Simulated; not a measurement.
The following input was run with an electronic-structure code.

```yaml
crystal:
  lattice:
    - [2.7561406257, 0.0, 0.0]
    - [0.0, 3.8977714527, 0.0]
    - [0.0, 0.0, 11.0245625029]
  atoms:
    - { symbol: Al, position: [0.0, 0.0, 0.0] }
    - { symbol: Al, position: [0.5, 0.5, 0.125] }
    - { symbol: Al, position: [1.0, 0.0, 0.25] }
    - { symbol: Al, position: [0.5, 0.5, 0.375] }
    - { symbol: Rh, position: [1.0, 0.0, 0.5] }
    - { symbol: Rh, position: [0.5, 0.5, 0.625] }
    - { symbol: Rh, position: [1.0, 0.0, 0.75] }
    - { symbol: Rh, position: [0.5, 0.5, 0.875] }
basis:
  ecutwfc: 420
kpoints:
  mp_grid: { grid: [12, 10, 4] }
hamiltonian:
  xc: pbesol
scf:
  occupations: { method: gaussian, width: 0.1 }
output:
  forces: true
  stress: true
  eigenvalues: true
  populations: true
relax:
  adjacent_minimum: "off"
  f_tol: 0.01
  max_steps: 45
  cell: { stress_tol: 0.05 }
```

Launched with
```bash
dft run input.yaml --threads 2 --pin off --max-ram 5120MiB --backend cpu --events-out ev --progress --plain --runs-dir out
```

Method: DFT PBEsol, scalar-relativistic, plane waves, PAW.

From the run's log, abridged (iterations and final results):

```
SCF iter   1: F=—  HF=-27454.811515 eV  |F-HF|=—  |Δ(HF+E_count)|=         —  Δρ=1.35e-2  dr2=5.02e-1  ethr=1.77e-3  ⟨swp⟩=6.6  Hψ=23331  notcnv=0
SCF iter   2: F=—  HF=-27454.781565 eV  |F-HF|=—  |Δ(HF+E_count)|=   2.99e-2  Δρ=5.79e-3  dr2=1.06e-1  ethr=6.28e-4  ⟨swp⟩=1.1  Hψ=7073  notcnv=0
SCF iter   3: F=—  HF=-27454.773697 eV  |F-HF|=—  |Δ(HF+E_count)|=   7.87e-3  Δρ=9.39e-4  dr2=1.83e-3  ethr=1.32e-4  ⟨swp⟩=1.0  Hψ=5821  notcnv=0
SCF iter   4: F=—  HF=-27454.773495 eV  |F-HF|=—  |Δ(HF+E_count)|=   2.02e-4  Δρ=2.11e-4  dr2=2.35e-4  ethr=2.29e-6  ⟨swp⟩=2.4  Hψ=9862  notcnv=0
SCF iter   5: F=—  HF=-27454.773473 eV  |F-HF|=—  |Δ(HF+E_count)|=   2.25e-5  Δρ=5.70e-5  dr2=5.78e-6  ethr=2.93e-7  ⟨swp⟩=1.3  Hψ=6521  notcnv=0
SCF iter   6: F=—  HF=-27454.773534 eV  |F-HF|=—  |Δ(HF+E_count)|=   6.19e-5  Δρ=1.12e-5  dr2=2.07e-7  ethr=7.22e-9  ⟨swp⟩=2.2  Hψ=8107  notcnv=0
SCF iter   7: F=-27454.773534 eV  HF=-27454.773534 eV  |F-HF|=6.77e-9  |Δ(HF+E_count)|=   2.00e-8  Δρ=4.87e-6  dr2=1.48e-8  ethr=1.25e-10  ⟨swp⟩=8.4  Hψ=21797  notcnv=0
SCF 1 converged in 7 iterations: F = -27454.773534 eV  dr2 = 1.48e-8
relax step   1: F+E_penalty+E_count = -27454.77353446 eV  Δ(F+E_penalty+E_count) = +0.000e0 eV  max|allowed force component| = 2.104e0 eV/Å  Δτ_max = 0.0000 Å  P = -8.872 GPa  Ω = 118.435 Å³  (7 SCF iters, dr2 threshold 1.00e-7 eV, accepted)
Crystal: 8 atoms, lattice volume = 110.470 Å³
Basis set: ecut = 420 eV, 2179 PW (Γ), exchange–correlation on 40×54×150 points (8 copies of the dense FFT grid, shifted against one another)
Initial density: handed on by an earlier stage of this run
Initial wavefunctions: those handed on with the density
SCF iter   1: F=—  HF=-27455.942585 eV  |F-HF|=—  |Δ(HF+E_count)|=         —  Δρ=1.77e-2  dr2=7.41e-1  ethr=9.24e-4  ⟨swp⟩=1.0  Hψ=31688  notcnv=0
SCF iter   2: F=—  HF=-27455.870795 eV  |F-HF|=—  |Δ(HF+E_count)|=   7.18e-2  Δρ=9.67e-3  dr2=2.70e-1  ethr=9.24e-4  ⟨swp⟩=1.1  Hψ=6067  notcnv=0
SCF iter   3: F=—  HF=-27455.825551 eV  |F-HF|=—  |Δ(HF+E_count)|=   4.52e-2  Δρ=1.81e-3  dr2=1.07e-2  ethr=3.37e-4  ⟨swp⟩=2.2  Hψ=8995  notcnv=0
SCF iter   4: F=—  HF=-27455.823496 eV  |F-HF|=—  |Δ(HF+E_count)|=   2.05e-3  Δρ=4.48e-4  dr2=3.79e-4  ethr=1.34e-5  ⟨swp⟩=1.8  Hψ=7965  notcnv=0  defer=2
SCF iter   5: F=—  HF=-27455.823516 eV  |F-HF|=—  |Δ(HF+E_count)|=   2.00e-5  Δρ=1.93e-4  dr2=3.62e-5  ethr=4.74e-7  ⟨swp⟩=2.2  Hψ=8670  notcnv=0  defer=2
SCF iter   6: F=—  HF=-27455.823508 eV  |F-HF|=—  |Δ(HF+E_count)|=   8.36e-6  Δρ=7.57e-5  dr2=2.21e-6  ethr=4.52e-8  ⟨swp⟩=2.1  Hψ=9150  notcnv=0  defer=2
SCF iter   7: F=-27455.823508 eV  HF=-27455.823508 eV  |F-HF|=1.17e-7  |Δ(HF+E_count)|=   5.22e-8  Δρ=1.53e-5  dr2=1.99e-7  ethr=1.00e-9  ⟨swp⟩=6.8  Hψ=22046  notcnv=0
SCF 2 converged in 7 iterations: F = -27455.823508 eV  dr2 = 1.99e-7
relax step   2: F+E_penalty+E_count = -27455.82350763 eV  Δ(F+E_penalty+E_count) = -1.050e0 eV  max|allowed force component| = 1.117e0 eV/Å  Δτ_max = 0.1968 Å  P = +4.589 GPa  Ω = 110.470 Å³  energy of the carried Pulay correction = +3.796e-3 eV  (7 SCF iters, dr2 threshold 8.00e-7 eV, accepted)
Crystal: 8 atoms, lattice volume = 112.784 Å³
Basis set: ecut = 420 eV, 2207 PW (Γ), exchange–correlation on 40×54×150 points (8 copies of the dense FFT grid, shifted against one another)
SCF iter   1: F=—  HF=-27456.097969 eV  |F-HF|=—  |Δ(HF+E_count)|=         —  Δρ=1.84e-2  dr2=1.92e0  ethr=2.40e-3  ⟨swp⟩=1.0  Hψ=28390  notcnv=0
SCF iter   2: F=—  HF=-27456.036157 eV  |F-HF|=—  |Δ(HF+E_count)|=   6.18e-2  Δρ=9.28e-3  dr2=6.83e-1  ethr=2.40e-3  ⟨swp⟩=1.0  Hψ=6048  notcnv=0
SCF iter   3: F=—  HF=-27456.002077 eV  |F-HF|=—  |Δ(HF+E_count)|=   3.41e-2  Δρ=1.39e-3  dr2=2.60e-2  ethr=8.53e-4  ⟨swp⟩=1.5  Hψ=6190  notcnv=0  defer=1
SCF iter   4: F=—  HF=-27456.000595 eV  |F-HF|=—  |Δ(HF+E_count)|=   1.48e-3  Δρ=4.78e-4  dr2=6.96e-4  ethr=3.25e-5  ⟨swp⟩=1.0  Hψ=6693  notcnv=0  defer=1
SCF iter   5: F=—  HF=-27456.000554 eV  |F-HF|=—  |Δ(HF+E_count)|=   4.09e-5  Δρ=1.68e-4  dr2=3.64e-5  ethr=8.70e-7  ⟨swp⟩=2.4  Hψ=8398  notcnv=0  defer=1
SCF iter   6: F=—  HF=-27456.000551 eV  |F-HF|=—  |Δ(HF+E_count)|=   3.62e-6  Δρ=5.42e-5  dr2=1.17e-6  ethr=4.54e-8  ⟨swp⟩=1.2  Hψ=6098  notcnv=0  defer=1
SCF iter   7: F=-27456.000551 eV  HF=-27456.000551 eV  |F-HF|=4.20e-8  |Δ(HF+E_count)|=   7.98e-8  Δρ=1.17e-5  dr2=1.06e-7  ethr=1.00e-9  ⟨swp⟩=7.4  Hψ=21868  notcnv=0
SCF 3 converged in 7 iterations: F = -27456.000551 eV  dr2 = 1.06e-7
relax step   3: F+E_penalty+E_count = -27456.00055090 eV  Δ(F+E_penalty+E_count) = -1.770e-1 eV  max|allowed force component| = 1.454e-1 eV/Å  Δτ_max = 0.0983 Å  P = +1.862 GPa  Ω = 112.784 Å³  energy of the carried Pulay correction = +2.666e-3 eV  (7 SCF iters, dr2 threshold 8.00e-7 eV, accepted)
Crystal: 8 atoms, lattice volume = 114.562 Å³
Basis set: ecut = 420 eV, 2243 PW (Γ), exchange–correlation on 40×54×150 points (8 copies of the dense FFT grid, shifted against one another)
SCF iter   1: F=—  HF=-27456.041321 eV  |F-HF|=—  |Δ(HF+E_count)|=         —  Δρ=6.40e-3  dr2=3.60e-1  ethr=4.10e-4  ⟨swp⟩=1.0  Hψ=27418  notcnv=0
SCF iter   2: F=—  HF=-27456.030432 eV  |F-HF|=—  |Δ(HF+E_count)|=   1.09e-2  Δρ=3.06e-3  dr2=1.25e-1  ethr=4.10e-4  ⟨swp⟩=1.0  Hψ=6048  notcnv=0
SCF iter   3: F=—  HF=-27456.024844 eV  |F-HF|=—  |Δ(HF+E_count)|=   5.59e-3  Δρ=5.77e-4  dr2=6.65e-3  ethr=1.50e-4  ⟨swp⟩=1.0  Hψ=6048  notcnv=0
SCF iter   4: F=—  HF=-27456.024488 eV  |F-HF|=—  |Δ(HF+E_count)|=   3.56e-4  Δρ=1.89e-4  dr2=1.12e-4  ethr=8.00e-6  ⟨swp⟩=1.0  Hψ=6051  notcnv=0
SCF iter   5: F=—  HF=-27456.024516 eV  |F-HF|=—  |Δ(HF+E_count)|=   2.76e-5  Δρ=5.22e-5  dr2=2.53e-6  ethr=1.35e-7  ⟨swp⟩=2.2  Hψ=7960  notcnv=0
SCF iter   6: F=-27456.024515 eV  HF=-27456.024516 eV  |F-HF|=8.23e-8  |Δ(HF+E_count)|=   3.09e-7  Δρ=1.40e-5  dr2=1.56e-7  ethr=9.62e-10  ⟨swp⟩=6.0  Hψ=23175  notcnv=0
SCF 4 converged in 6 iterations: F = -27456.024515 eV  dr2 = 1.56e-7
relax step   4: F+E_penalty+E_count = -27456.02451550 eV  Δ(F+E_penalty+E_count) = -2.396e-2 eV  max|allowed force component| = 9.968e-2 eV/Å  Δτ_max = 0.0121 Å  P = -0.961 GPa  Ω = 114.562 Å³  energy of the carried Pulay correction = +1.813e-3 eV  (6 SCF iters, dr2 threshold 8.00e-7 eV, accepted)
Crystal: 8 atoms, lattice volume = 114.094 Å³
Basis set: ecut = 420 eV, 2235 PW (Γ), exchange–correlation on 40×54×150 points (8 copies of the dense FFT grid, shifted against one another)
SCF iter   1: F=—  HF=-27456.028126 eV  |F-HF|=—  |Δ(HF+E_count)|=         —  Δρ=1.55e-3  dr2=8.42e-3  ethr=1.04e-5  ⟨swp⟩=1.0  Hψ=21254  notcnv=0
SCF iter   2: F=—  HF=-27456.027805 eV  |F-HF|=—  |Δ(HF+E_count)|=   3.21e-4  Δρ=7.77e-4  dr2=2.81e-3  ethr=1.04e-5  ⟨swp⟩=1.0  Hψ=6048  notcnv=0
SCF iter   3: F=—  HF=-27456.027636 eV  |F-HF|=—  |Δ(HF+E_count)|=   1.69e-4  Δρ=1.20e-4  dr2=1.30e-4  ethr=3.52e-6  ⟨swp⟩=1.0  Hψ=6048  notcnv=0
SCF iter   4: F=—  HF=-27456.027666 eV  |F-HF|=—  |Δ(HF+E_count)|=   3.00e-5  Δρ=3.88e-5  dr2=3.38e-6  ethr=1.62e-7  ⟨swp⟩=1.7  Hψ=7572  notcnv=0
SCF iter   5: F=-27456.027666 eV  HF=-27456.027666 eV  |F-HF|=1.02e-7  |Δ(HF+E_count)|=   1.08e-7  Δρ=1.06e-5  dr2=1.42e-7  ethr=4.22e-9  ⟨swp⟩=2.0  Hψ=8700  notcnv=0
SCF iter   6: F=-27456.027666 eV  HF=-27456.027666 eV  |F-HF|=5.96e-9  |Δ(HF+E_count)|=   1.69e-8  Δρ=2.51e-6  dr2=8.38e-9  ethr=1.77e-10  ⟨swp⟩=2.1  Hψ=17649  notcnv=0
SCF 5 converged in 6 iterations: F = -27456.027666 eV  dr2 = 8.38e-9
relax step   5: F+E_penalty+E_count = -27456.02766591 eV  Δ(F+E_penalty+E_count) = -3.150e-3 eV  max|allowed force component| = 1.134e-2 eV/Å  Δτ_max = 0.0083 Å  P = -0.045 GPa  Ω = 114.094 Å³  energy of the carried Pulay correction = +2.036e-3 eV  (6 SCF iters, dr2 threshold 8.00e-7 eV, accepted)
Crystal: 8 atoms, lattice volume = 114.077 Å³
SCF iter   1: F=—  HF=-27456.027659 eV  |F-HF|=—  |Δ(HF+E_count)|=         —  Δρ=1.41e-4  dr2=1.30e-5  ethr=1.56e-8  ⟨swp⟩=2.8  Hψ=25310  notcnv=0
SCF iter   2: F=—  HF=-27456.027700 eV  |F-HF|=—  |Δ(HF+E_count)|=   4.09e-5  Δρ=7.44e-5  dr2=4.68e-6  ethr=1.56e-8  ⟨swp⟩=1.0  Hψ=6048  notcnv=0
SCF iter   3: F=—  HF=-27456.027702 eV  |F-HF|=—  |Δ(HF+E_count)|=   1.31e-6  Δρ=8.89e-6  dr2=1.88e-7  ethr=5.85e-9  ⟨swp⟩=2.3  Hψ=8937  notcnv=0
SCF iter   4: F=—  HF=-27456.027702 eV  |F-HF|=—  |Δ(HF+E_count)|=   3.51e-8  Δρ=2.33e-6  dr2=8.17e-9  ethr=2.36e-10  ⟨swp⟩=2.0  Hψ=7958  notcnv=0
SCF iter   5: F=-27456.027702 eV  HF=-27456.027702 eV  |F-HF|=7.13e-10  |Δ(HF+E_count)|=   1.23e-9  Δρ=7.08e-7  dr2=8.77e-10  ethr=1.02e-11  ⟨swp⟩=2.2  Hψ=8506  notcnv=0
SCF iter   6: F=-27456.027702 eV  HF=-27456.027702 eV  |F-HF|=3.64e-11  |Δ(HF+E_count)|=  1.75e-10  Δρ=2.98e-7  dr2=5.06e-11  ethr=1.10e-12  ⟨swp⟩=2.0  Hψ=18134  notcnv=0
SCF 6 converged in 6 iterations: F = -27456.027702 eV  dr2 = 5.06e-11
relax step   6: F+E_penalty+E_count = -27456.02770157 eV  Δ(F+E_penalty+E_count) = -3.566e-5 eV  max|allowed force component| = 1.879e-3 eV/Å  Δτ_max = 0.0010 Å  P = +0.006 GPa  Ω = 114.077 Å³  energy of the carried Pulay correction = +2.045e-3 eV  (6 SCF iters, dr2 threshold 8.03e-9 eV, accepted)
Basis set: ecut = 420 eV, 2235 PW (Γ), exchange–correlation on 40×54×144 points (8 copies of the dense FFT grid, shifted against one another)
Initial wavefunctions: pseudopotential atomic-orbital guess (no wavefunctions were taken with the density)
SCF iter   1: F=—  HF=-27456.026253 eV  |F-HF|=—  |Δ(HF+E_count)|=         —  Δρ=1.49e-4  dr2=1.44e-6  ethr=8.42e-7  ⟨swp⟩=3.0  Hψ=36072  notcnv=0
SCF iter   2: F=—  HF=-27456.026252 eV  |F-HF|=—  |Δ(HF+E_count)|=   1.88e-6  Δρ=7.55e-5  dr2=3.24e-7  ethr=1.80e-9  ⟨swp⟩=2.0  Hψ=9174  notcnv=0
SCF iter   3: F=—  HF=-27456.026252 eV  |F-HF|=—  |Δ(HF+E_count)|=   8.16e-7  Δρ=7.24e-6  dr2=9.75e-9  ethr=4.05e-10  ⟨swp⟩=3.0  Hψ=11352  notcnv=0
SCF iter   4: F=—  HF=-27456.026252 eV  |F-HF|=—  |Δ(HF+E_count)|=   8.37e-9  Δρ=5.34e-7  dr2=4.69e-10  ethr=1.22e-11  ⟨swp⟩=1.0  Hψ=6048  notcnv=0
SCF iter   5: F=-27456.026252 eV  HF=-27456.026252 eV  |F-HF|=5.82e-11  |Δ(HF+E_count)|=  2.91e-11  Δρ=1.74e-7  dr2=7.00e-11  ethr=1.00e-12  ⟨swp⟩=1.0  Hψ=6049  notcnv=0
SCF iter   6: F=-27456.026252 eV  HF=-27456.026252 eV  |F-HF|=7.28e-12  |Δ(HF+E_count)|=  7.28e-12  Δρ=4.90e-8  dr2=8.15e-12  ethr=1.00e-12  ⟨swp⟩=2.7  Hψ=18052  notcnv=0
SCF 7 converged in 6 iterations: F = -27456.026252 eV  dr2 = 8.15e-12
SCF converged after 6 iterations
Free energy (F): -27456.026252 eV
Harris-Foulkes:  -27456.026252 eV  (|F-HF|=7.28e-12)
Internal energy: -27455.998578 eV  (E = F + TS)
E sigma→0 (E₀):  -27456.012415 eV
Entropy (-TS):   -0.027675 eV (-3.459 meV/atom)
Fermi energy:    15.164070 eV
--- Per-component energies (eV) ---
  E_band       = -685.976721
  E_kinetic    = 2396.948132
  E_local      = -17972.573754  (includes V_loc(G=0)·N_el)
  E_nonlocal   = 1469.887771
  E_hartree    = 7879.425676
  E_xc         = -1044.195989
  E_vxc        = -1233.815376  (∫ρ·V_xc dr)
  E_paw        = -15917.118623  (= ΣΔE_a)
  E_vpaw       = -1105.278628  (= ΣTr[D̂ρ^β])
  E_aug_tail   = 0.003339  (compensation charges beyond the density's cutoff)
  E_ewald      = -4269.556485
  E_core_change = 1.181355  (= ΣΔE_core)
  E_smearing   = -0.027675  (= −TS)
--- Forces (eV/Å), atoms counted from 1 ---
  atom   1  Al     0.00000000     0.00000000    -0.00191887
  atom   2  Al     0.00000000     0.00000000    -0.00021368
  atom   3  Al     0.00000000     0.00000000     0.00021368
  atom   4  Al     0.00000000     0.00000000     0.00191887
  atom   5  Rh     0.00000000     0.00000000    -0.00018995
  atom   6  Rh     0.00000000     0.00000000    -0.00200060
  atom   7  Rh     0.00000000     0.00000000     0.00200060
  atom   8  Rh     0.00000000     0.00000000     0.00018995
--- Stress (GPa, compression-positive) ---
        0.009818       0.000000       0.000000
        0.000000      -0.008103       0.000000
        0.000000       0.000000      -0.009401
  P = ⅓ Tr σ = -0.0026 GPa (-0.026 kbar)
--- Band table (eV; the first three rows and the last of 126) ---
  k-point 0: bands = ["-63.2901", "-63.1975", "-63.1013", "-63.0996", "-31.4226", "-31.2077", "-31.1823", "-31.1248", "-31.0914", "-31.0911", "-31.0132", "-30.9579", "-30.9502", "-30.9232", "-30.8875", "-30.8783", "4.3126", "6.0264", "7.3698", "9.3873", "9.9488", "9.9514", "10.8237", "10.9138", "11.4498", "11.6996", "11.7516", "11.9908", "12.1834", "12.5107", "13.0385", "13.1572", "13.4740", "13.6442", "13.8098", "13.9795", "14.1792", "14.2349", "14.3532", "14.5098", "14.8618", "15.7572", "16.1649", "17.5249", "17.7636", "18.5444", "18.6892", "20.8827"]
  k-point 1: bands = ["-63.2901", "-63.1975", "-63.1013", "-63.0996", "-31.4226", "-31.2077", "-31.1823", "-31.1248", "-31.0914", "-31.0911", "-31.0132", "-30.9579", "-30.9502", "-30.9232", "-30.8875", "-30.8784", "4.3294", "5.9109", "7.6172", "9.1956", "9.8883", "10.0888", "10.6107", "10.9099", "11.3962", "11.6497", "11.8035", "12.1890", "12.3340", "12.5107", "12.9596", "12.9744", "13.4734", "13.6441", "13.8098", "13.9809", "14.1065", "14.1792", "14.6458", "14.8606", "14.9346", "15.7571", "16.0886", "16.6826", "17.8181", "18.7238", "18.8035", "21.2017"]
  k-point 2: bands = ["-63.2901", "-63.1975", "-63.1013", "-63.0996", "-31.4226", "-31.2077", "-31.1823", "-31.1248", "-31.0914", "-31.0911", "-31.0132", "-30.9579", "-30.9502", "-30.9232", "-30.8875", "-30.8783", "4.3471", "5.8129", "7.9101", "8.9392", "9.8795", "10.2455", "10.3614", "10.9061", "11.3602", "11.6265", "11.8990", "12.2004", "12.5107", "12.6542", "12.7908", "12.8074", "13.4728", "13.6441", "13.8098", "13.9824", "14.0542", "14.1793", "14.8593", "14.9957", "15.5739", "15.7571", "15.7648", "16.1633", "17.2781", "18.8048", "19.5555", "20.3761"]
  k-point 125: bands = ["-63.2191", "-63.2191", "-63.0791", "-63.0791", "-31.4423", "-31.4423", "-31.1793", "-31.1793", "-31.1553", "-31.1553", "-31.0391", "-31.0391", "-31.0115", "-31.0115", "-30.9695", "-30.9695", "9.1827", "9.1827", "10.3286", "10.3286", "10.4963", "10.4963", "10.9447", "10.9447", "11.4347", "11.4347", "11.8866", "11.8866", "12.0807", "12.0807", "12.9484", "12.9484", "13.4944", "13.4944", "13.6913", "13.6913", "13.8534", "13.8534", "14.1748", "14.1748", "15.4367", "15.4367", "16.6617", "16.6617", "17.8220", "17.8220", "18.2334", "18.2334"]
--- Relaxed structure (6 steps of the walk, 6 accepted, 1 SCFs on fresh bases) ---
  F+E_penalty+E_count = -27456.02625242 eV   max|allowed force component| = 2.001e-3 eV/Å   (the final SCF, on the basis selected at the relaxed cell)
  cell:  # Å, volume = 114.0765 Å³
    - [2.79782326, 0.0, 0.0]
    - [0.0, 3.82159714, 0.0]
    - [0.0, 0.0, 10.66918005]
  atoms:
    - { symbol: Al, position: [0.0, 0.0, -0.02551516] }
    - { symbol: Al, position: [0.5, 0.49999999, 0.12318141] }
    - { symbol: Al, position: [1.0, 0.0, 0.25181858] }
    - { symbol: Al, position: [0.5, 0.49999999, 0.40051516] }
    - { symbol: Rh, position: [1.0, 0.0, 0.48322386] }
    - { symbol: Rh, position: [0.5, 0.49999999, 0.63192962] }
    - { symbol: Rh, position: [1.0, 0.0, 0.74307037] }
    - { symbol: Rh, position: [0.5, 0.49999999, 0.89177613] }
--- Löwdin populations: 8 sites ---
  site symbol q [e]
     0     Al      2.9583
     1     Al      2.9793
     2     Al      2.9793
     3     Al      2.9583
     4     Rh     16.9456
     5     Rh     16.8676
     6     Rh     16.8676
     7     Rh     16.9456
  spilling = 0.006232 (of n_electrons = 80.000000)
```

The relaxation met its thresholds.

Time: 78 s on 2 threads of Intel(R) Xeon(R) 6975P-C (Granite Rapids), on a shared host, peak memory 0.81 GiB.